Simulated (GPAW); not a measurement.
# MnH2O2 (Pyrochroite) (P-3m1) in GPAW: band structure with r2SCAN

Aim: the band structure of MnH2O2 (Pyrochroite) with r2SCAN.

Everything below comes from runs of GPAW 26.7.0. Logs are shortened: lines on timing, memory, paths and dates and some standing lists are left out, and cuts for length are marked. The log counts tension as positive stress, the text compression.

**1. Starting point**

It takes space group P-3m1 (No. 164, trigonal). Conventional cell: a = 3.250 Å, b = 3.250 Å, c = 4.480 Å, α = 90.00°, β = 90.00°, γ = 120.00°. Mn (site symmetry -3m) has 6 O at 2.13 Å as nearest neighbours. O (site symmetry 3m) is surrounded by 1 H at 0.99 Å. H (site symmetry 3m) is surrounded by 1 O at 0.99 Å.

**2. Band structure, r2SCAN, collinear spin, ferromagnetic start**

run.py reads:

```python
from ase import Atoms
from ase.dft.bandgap import bandgap
from ase.io import write
from ase.units import GPa
from gpaw import GPAW, PW

atoms = Atoms(['Mn', 'O', 'O', 'H', 'H'],
              cell=[[3.25, 0.0, 0.0],
                    [-1.625, 2.8145825623, 0.0],
                    [0.0, 0.0, 4.48]],
              scaled_positions=[[0.0, 0.0, 0.0],
                                [0.6666666667, 0.3333333333, 0.774],
                                [0.3333333333, 0.6666666667, 0.226],
                                [0.6666666667, 0.3333333333, 0.554],
                                [0.3333333333, 0.6666666667, 0.446]],
              pbc=True)
atoms.set_initial_magnetic_moments([4.0, 0.0, 0.0, 0.0, 0.0])

calc = GPAW(mode=PW(800),
            xc='MGGA_X_R2SCAN+MGGA_C_R2SCAN',
            kpts={'size': (6, 6, 4), 'gamma': True},
            occupations={'name': 'fermi-dirac', 'width': 0.05},
            nbands=29,
            convergence={'density': 1e-05, 'energy': 1e-05},
            maxiter=150,
            txt='gpaw.txt')
atoms.calc = calc
energy = atoms.get_potential_energy()
forces = atoms.get_forces()
stress = atoms.get_stress()
calc.write('gs.gpw')
write('result.traj', atoms)
print(f'Energy: {energy:.6f} eV')
print('Forces (eV/A):')
print(forces.round(4))
print('Stress (GPa):', (stress / GPa).round(3))
print('Moments:', calc.get_magnetic_moments().round(3))
print('Fermi level:', round(calc.get_fermi_level(), 4), 'eV')
print(f'Gap: {bandgap(calc)[0]:.4f} eV, direct: {bandgap(calc, direct=True)[0]:.4f} eV')

path = atoms.cell.bandpath('GMKGALHA,LM,KH', npoints=60, eps=1e-4)
bs_calc = calc.fixed_density(kpts=path, symmetry='off', nbands=42,
                             convergence={'bands': 'CBM+6.0', 'eigenstates': 1e-6}, txt='bands.txt')
bs = bs_calc.band_structure()
bs.write('bs.json')
print(f'Gap on the path: {bandgap(bs_calc)[0]:.4f} eV')
```

Potentials or basis: GPAW PAW data sets (gpaw-data 1.2.1), pw.

Command:

```
> OMP_NUM_THREADS=1 python run.py
```

gpaw.txt:

```text
__  _  _
 | _ |_)|_||  |
 |__||  | ||/\| - 26.7.0

Input parameters:
  mode=PW(ecut=800.0),
  convergence={'density': 1e-05, 'energy': 1e-05},
  kpts=MonkhorstPack(size=(6, 6, 4), gamma=True),
  maxiter=150,
  nbands=29,
  occupations=Occupations(name='fermi-dirac', width=0.05),
  xc=XC(name='MGGA_X_R2SCAN+MGGA_C_R2SCAN')

Diagonalizing LCAO Hamiltonian
Converting LCAO to pw mode

            O

         H  H
         O

       Mn

Atoms  # Å, Bohr magnetons
|   | symbol |         x |        y |        z |    initial magnetic moments |
|---|--------|-----------|----------|----------|-----------------------------|
| 0 |     Mn |  0.000000 | 0.000000 | 0.000000 | ( 0.0000,  0.0000,  4.0000) |
| 1 |      O |  1.625000 | 0.938194 | 3.467520 | ( 0.0000,  0.0000,  0.0000) |
| 2 |      O | -0.000000 | 1.876388 | 1.012480 | ( 0.0000,  0.0000,  0.0000) |
| 3 |      H |  1.625000 | 0.938194 | 2.481920 | ( 0.0000,  0.0000,  0.0000) |
| 4 |      H | -0.000000 | 1.876388 | 1.998080 | ( 0.0000,  0.0000,  0.0000) |

Unit cell  # Å
| periodic |         x |        y |        z |  lengths |     angles |
|----------|-----------|----------|----------|----------|------------|
|      yes |  3.250000 | 0.000000 | 0.000000 | 3.250000 |  90.000000 |
|      yes | -1.625000 | 2.814583 | 0.000000 | 3.250000 |  90.000000 |
|      yes |  0.000000 | 0.000000 | 4.480000 | 4.480000 | 120.000000 |

Number of symmetries: 12
Symmetry operations  # r_c * U_cc + t_c -> r_c
|    | kind |            matrix            |
|----|------|------------------------------|
|  0 |  σ   |  1, 1, 0,  0,-1, 0,  0, 0, 1 |
|  1 |  S6  |  1, 1, 0, -1, 0, 0,  0, 0,-1 |
|  2 |  E   |  1, 0, 0,  0, 1, 0,  0, 0, 1 |
|  3 |  C2  |  1, 0, 0, -1,-1, 0,  0, 0,-1 |
|  4 |  C2  |  0, 1, 0,  1, 0, 0,  0, 0,-1 |
|  5 |  C3  |  0, 1, 0, -1,-1, 0,  0, 0, 1 |
|  6 |  S6  |  0,-1, 0,  1, 1, 0,  0, 0,-1 |
|  7 |  σ   |  0,-1, 0, -1, 0, 0,  0, 0, 1 |
|  8 |  σ   | -1, 0, 0,  1, 1, 0,  0, 0, 1 |
|  9 |  i   | -1, 0, 0,  0,-1, 0,  0, 0,-1 |
| 10 |  C3  | -1,-1, 0,  1, 0, 0,  0, 0, 1 |
| 11 |  C2  | -1,-1, 0,  0, 1, 0,  0, 0,-1 |

BZ-sampling:
  Number of BZ points: 144
  Number of IBZ points: 24

  Monkhorst-Pack size: [6, 6, 4]
  Monkhorst-Pack shift: [0.08333333333333333, 0.08333333333333333, 0.125]

K-points  # in reciprocal-cell coordinates
|     |                                coordinates |     weight |
|-----|--------------------------------------------|------------|
|   0 | (  0.00000000,   0.00000000,   0.00000000) | 0.00694444 |
|   1 | (  0.00000000,   0.00000000,   0.25000000) | 0.01388889 |
|   2 | (  0.00000000,   0.00000000,   0.50000000) | 0.00694444 |
|   3 | (  0.16666667,   0.00000000,  -0.25000000) | 0.04166667 |
|   4 | (  0.16666667,   0.00000000,   0.00000000) | 0.04166667 |
|   5 | (  0.16666667,   0.00000000,   0.25000000) | 0.04166667 |
|   6 | (  0.16666667,   0.00000000,   0.50000000) | 0.04166667 |
|   7 | (  0.33333333,  -0.16666667,   0.00000000) | 0.04166667 |
|   8 | (  0.33333333,  -0.16666667,   0.25000000) | 0.08333333 |
|   9 | (  0.33333333,  -0.16666667,   0.50000000) | 0.04166667 |
| ... |                                            |            |
|  23 | (  0.50000000,   0.50000000,   0.50000000) | 0.02083333 |

Plane wave coefficients: 2123
Cutoff: 800.0 eV

Spin-components: 2 (collinear spins)
Bands:           29
Projectors:      22
Spin-degeneracy: 1
Datatype:        complex128

Parallelization:
  kpt:    1
  domain: 1
  band:   1

Density:
  Valence electrons: 29.0
  Components: 2
  Grid points: [24 24 30]
  Charge: 0.0  # |e|

Potential:
  Grid points: [24 24 30]

species:
  Mn:
    name:    Manganese
    Z:       25.0
    valence: 15
    core:    10
    charge:  0.0  # [|e|]
    compensation charges:
      type: gauss
      rc: 0.38  # [Å]
      lmax: 2
    cutoffs:
      filter: 2.14  # [Å]
      core: 0.86  # [Å]
    projectors
    | kind |    occ | energy [eV] | rcut [Å] |
    |------|--------|-------------|----------|
    |   3s |  2.000 |     -85.859 |    1.275 |
    |   4s |  2.000 |      -5.106 |    1.275 |
    |   3p |  6.000 |     -54.597 |    1.281 |
    |   4p |  0.000 |      -1.371 |    1.281 |
    |   3d |  5.000 |      -6.771 |    1.138 |
    |    d |        |      20.441 |    1.138 |

    Using partial waves for Mn as LCAO basis

  O:
    name:    Oxygen
    Z:       8.0
    valence: 6
    core:    2
    charge:  0.0  # [|e|]
    compensation charges:
      type: gauss
      rc: 0.21  # [Å]
      lmax: 2
    cutoffs:
      filter: 1.17  # [Å]
      core: 0.83  # [Å]
    projectors
    | kind |    occ | energy [eV] | rcut [Å] |
    |------|--------|-------------|----------|
    |   2s |  2.000 |     -23.961 |    0.688 |
    |   2p |  4.000 |      -9.029 |    0.598 |
    |    s |        |       3.251 |    0.688 |
    |    p |        |      18.182 |    0.598 |
    |    d |        |       0.000 |    0.619 |

    Using partial waves for O as LCAO basis

  H:
    name:    Hydrogen
    Z:       1.0
    valence: 1
    core:    0
    charge:  0.0  # [|e|]
    compensation charges:
      type: gauss
      rc: 0.15  # [Å]
      lmax: 2
    cutoffs:
      filter: 0.85  # [Å]
      core: 0.53  # [Å]
    projectors
    | kind |    occ | energy [eV] | rcut [Å] |
    |------|--------|-------------|----------|
    |   1s |  1.000 |      -6.494 |    0.476 |
    |    s |        |      20.717 |    0.476 |
    |    p |        |       0.000 |    0.476 |

    Using partial waves for H as LCAO basis

Reference energy: -35620.773000  # eV

eigensolver:
  PPCG
  Converge bands: occupied
  niter=2

density mixing:
  MSR1-Mixer
  Pratt-step length: 0.05
  Maximum mixing coefficient: 0.75
  Old densities: 10
  SVD Regularization: 0.005
  Good broyden scale: 1.0
  Trust region scale: 1.0
  Backstep threshold: 4.0
  History deletion threshold: 6.0
  Fourier metric: weight=20.0, sigma=0.015

occupation numbers:
  Fermi-Dirac:
    width: 0.0500  # eV

poisson solver:
  ecut: 6400.0  # eV

xc functional:
  name: MGGA_X_R2SCAN+MGGA_C_R2SCAN with 2 nearest neighbor stencil

convergence criteria:
- Maximum integral of absolute [dens]ity change: 1e-05 electrons / valence electron
- Maximum [total energy] change in last 3 cyles: 1e-05 eV / valence electron
- Maximum integral of absolute [eigenst]ate change: 4e-08 eV^2 / valence electron
maximum number of iterations: 150

SCF iterations
|iter     | |      energy | eigst |  dens |  magmom |
|---------|-|-------------|-------|-------|---------|
|iter:   1| |  -51.664642 | +0.36 |       |  +4.0024|
|iter:   2| |  -41.848219 | -1.48 | -0.81 |  +4.0523|
|iter:   3| |  -43.168136 | -0.85 | -0.83 |  +4.7634|
|iter:   4| |  -41.076622 | -0.82 | -0.89 |  +4.6344|
|iter:   5| |  -40.688101 | -2.06 | -1.25 |  +4.7093|
|iter:   6| |  -40.722970 | -2.51 | -1.52 |  +5.0299|
|iter:   7| |  -40.710200 | -3.56 | -1.99 |  +5.0037|
|iter:   8| |  -40.710028 | -4.49 | -2.64 |  +5.0012|
|iter:   9| |  -40.710070c| -5.60 | -3.28 |  +5.0004|
|iter:  10| |  -40.710079c| -6.02 | -3.68 |  +4.9999|
|iter:  11| |  -40.710080c| -7.74c| -4.17 |  +5.0000|
|iter:  12| |  -40.710080c| -8.44c| -4.60 |  +5.0000|
|iter:  13| |  -40.710080c| -8.78c| -5.30c|  +5.0000|

Converged in 13 steps
Energy contributions relative to reference atoms: (reference = -35620.773000)

Energy contributions:
  Kinetic:          54.836165
  Coulomb:         -49.882248
  Zero:              0.411545
  External:          0.000000
  Xc:              -46.075539
  Entropy:          -0.000006
  Spinorbit:         0.000000
  ----------------------------
  Free energy:     -40.710083
  Extrapolated:    -40.710080

dipole moment: (-3.528717, -6.111917, -9.728401)  # |e|*Ang

Total magnetic moment: (0.000000, 0.000000, 4.999991)

Local magnetic moments
|        x |        y |        z |
|----------|----------|----------|
| 0.000000 | 0.000000 | 4.444988 |  # Mn   0
| 0.000000 | 0.000000 | 0.085437 |  # O    1
| 0.000000 | 0.000000 | 0.085437 |  # O    2
| 0.000000 | 0.000000 | 0.005568 |  # H    3
| 0.000000 | 0.000000 | 0.005568 |  # H    4

Fermi level: 5.969
Eigenvalues  # (at kpt = [0.000, 0.000, 0.000])
| band index |      eig [eV] | occ [0-1] |      eig [eV] | occ [0-1] |
|------------|---------------|-----------|---------------|-----------|
|          0 |       -78.946 |     1.000 |       -72.450 |     1.000 |
|        ... |               |           |               |           |
|          7 |        -1.568 |     1.000 |        -1.380 |     1.000 |
|          8 |        -0.956 |     1.000 |         0.154 |     1.000 |
|          9 |        -0.956 |     1.000 |         0.154 |     1.000 |
|         10 |         1.400 |     1.000 |         1.690 |     1.000 |
|         11 |         1.400 |     1.000 |         1.690 |     1.000 |
|         12 |         2.919 |     1.000 |         7.010 |     0.000 |
|         13 |         2.920 |     1.000 |         8.599 |     0.000 |
|         14 |         3.095 |     1.000 |         8.605 |     0.000 |
|         15 |         5.369 |     1.000 |         8.740 |     0.000 |
|         16 |         5.369 |     1.000 |        10.370 |     0.000 |
|         17 |         6.319 |     0.001 |        10.371 |     0.000 |
|         18 |         9.986 |     0.000 |        10.726 |     0.000 |
|         19 |        15.467 |     0.000 |        16.718 |     0.000 |
|         20 |        18.845 |     0.000 |        19.926 |     0.000 |
|         21 |        18.845 |     0.000 |        19.926 |     0.000 |
|        ... |               |           |               |           |
|         28 |        25.138 |     0.000 |        26.176 |     0.000 |

Gap: 0.773 eV
Transition (v -> c):
  (s=0, k=2, n=16, [0.00, 0.00, 0.50]) -> (s=0, k=0, n=17, [0.00, 0.00, 0.00])
Direct/indirect transitions are different
Direct gap: 0.950 eV
Transition at: (s=0, k=0, n=16, [0.00, 0.00, 0.00])

Forces  # eV/Ang
|        x |        y |        z |
|----------|----------|----------|
| -0.00000 | -0.00000 |  0.00000 |  # Mn   0
|  0.00000 |  0.00000 | -1.79871 |  # O    1
|  0.00000 | -0.00000 |  1.79871 |  # O    2
|  0.00000 |  0.00000 |  0.82972 |  # H    3
| -0.00000 |  0.00000 | -0.82972 |  # H    4

Stress tensor  # eV/Ang^3
|         x |         y |         z |
|-----------|-----------|-----------|
| -0.077129 |  0.000000 |  0.000000 |
|  0.000000 | -0.077129 |  0.000000 |
|  0.000000 |  0.000000 | -0.021805 |

# Writing to gs.gpw (mode='')
```

It took 7.9 min on 1 thread of Arm Neoverse V2, shared host; peak memory 0.56 GiB.

Results:

* Free energy: -40.7101 eV
* Pressure: 9.4 GPa
* Largest force: 1.799 eV/Å
* Band gap on the k mesh: 0.77 eV, indirect (least direct gap 0.95 eV)
* Band gap along the path: 0.77 eV, indirect (least direct gap 0.95 eV)
* Net moment: 5.00 μB per cell
* Site moments: Mn +4.45; O +0.09; H +0.01 μB

Forces in eV/Å, atoms in the order of the input:
```
Mn   0.000  0.000  0.000
O    0.000  0.000 -1.799
O    0.000  0.000  1.799
H    0.000  0.000  0.830
H    0.000  0.000 -0.830
```

Levels at the corners of the path, in eV from the valence-band top:
Spin up:
```
point  band 13  band 14  band 15  band 16  band 17  band 18  band 19  band 20
    Γ    -2.63    -2.63    -2.45    -0.18    -0.18     0.77     4.44     9.92
    M    -2.92    -2.20    -2.18    -1.05    -0.13     4.98     6.60     7.46
    K    -2.68    -2.17    -2.17    -0.99    -0.99     6.49     6.49     7.27
    Γ    -2.63    -2.63    -2.45    -0.18    -0.18     0.77     4.44     9.92
    A    -2.65    -2.65    -2.52     0.00     0.00     2.88     4.82     9.06
    L    -2.75    -2.21    -2.17    -1.02    -0.34     5.35     5.74     8.08
    H    -2.56    -2.18    -2.18    -0.60    -0.60     6.62     6.68     6.68
    A    -2.65    -2.65    -2.52     0.00     0.00     2.88     4.82     9.06
    L    -2.75    -2.21    -2.17    -1.02    -0.34     5.35     5.74     8.08
    M    -2.92    -2.20    -2.18    -1.05    -0.13     4.98     6.60     7.46
    K    -2.68    -2.17    -2.17    -0.99    -0.99     6.49     6.49     7.27
    H    -2.56    -2.18    -2.18    -0.60    -0.60     6.62     6.68     6.68
```
Spin down:
```
point  band 9  band 10  band 11  band 12  band 13  band 14  band 15  band 16
    Γ   -5.39    -5.39    -3.86    -3.86     1.46     3.05     3.06     3.19
    M   -6.95    -5.59    -5.19    -4.66     1.95     3.28     3.81     4.59
    K   -6.57    -5.94    -5.94    -4.49     2.63     3.18     3.19     4.40
    Γ   -5.39    -5.39    -3.86    -3.86     1.46     3.05     3.06     3.19
    A   -5.22    -5.22    -4.09    -4.09     2.73     2.98     2.98     3.42
    L   -5.78    -5.33    -5.10    -4.75     2.52     3.51     3.79     4.33
    H   -5.86    -5.39    -5.31    -5.31     3.22     3.43     3.43     4.79
    A   -5.22    -5.22    -4.09    -4.09     2.73     2.98     2.98     3.42
    L   -5.78    -5.33    -5.10    -4.75     2.52     3.51     3.79     4.33
    M   -6.95    -5.59    -5.19    -4.66     1.95     3.28     3.81     4.59
    K   -6.57    -5.94    -5.94    -4.49     2.63     3.18     3.19     4.40
    H   -5.86    -5.39    -5.31    -5.31     3.22     3.43     3.43     4.79
```

Caveat: the PAW data sets were made with another functional, which shifts forces and pressure a little; a cell with one magnetic atom can't hold antiferromagnetic order, which such compounds often take.
